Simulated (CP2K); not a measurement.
# RuN under changes of volume

One of the cells (11.886 Å³/atom); the others are scaled copies at fixed shape and fractional positions:

```
CELL_PARAMETERS angstrom
3.22743 0.00000 0.00000
1.61371 2.79504 0.00000
1.61371 0.93168 2.63518
ATOMIC_POSITIONS crystal
Ru 0.00000 0.00000 0.00000
N 0.25000 0.25000 0.25000
```

The cell comes from a database or a generator and needn't be the stable form of this composition.

| Quantity | Value |
| --- | --- |
| Program | CP2K 2026.2 |
| Functional | PBEsol |
| Potentials or basis | POTENTIAL_UZH Ru GTH-PBE-q16, N GTH-PBE-q5; TZVP-MOLOPT-PBE-GTH basis |
| Density cutoff | 6123 eV |
| k mesh | 10 × 10 × 10 |
| Occupations | fermi-dirac, width 0.1 eV |
| Spin | no spin polarisation |

| volume (Å³/atom) | energy over the lowest point (meV/atom) | pressure (GPa) |
| --- | --- | --- |
| 11.173 | ? | ? |
| 11.410 | 0.58 | 3.5 |
| 11.648 | 0.00 | -2.5 |
| 11.886 | 7.79 | -7.8 |
| 12.123 | 23.03 | -12.5 |
| 12.361 | 44.90 | -16.8 |
| 12.599 | 72.68 | -20.5 |

Question: What does the run at 11.173 Å³/atom give?

Answer: Energy over the lowest point 10.54 meV/atom; pressure 10.2 GPa.

Worked out: A Birch-Murnaghan fit of order 3 (a polynomial in V^(-2/3)) to the other rows has its minimum at 11.54 Å³/atom with B0 = V·E''(V) = 289 GPa and B' = 4.8. It gives 10.59 meV/atom at 11.173 Å³/atom, against the run's 10.54, and -dE/dV = 10.2 GPa, against 10.2.

Energies are extrapolated to zero smearing.

Caveats: the potentials were made for another functional, which shifts forces and pressure; the basis of atomic orbitals isn't converged, which shifts pressures, moduli and gaps.

Timing: 7 timed runs behind this (PBEsol single point; inputs of 2 atoms) needed 79 s to 1.8 min of wall time each (median 87 s), on one thread of Intel Xeon Platinum 8259CL (Skylake/Cascade Lake). Launch command: `OMP_NUM_THREADS=1 cp2k.psmp -i run_eos.inp -o run_eos.out`. The hosts were shared, so the times are rough.
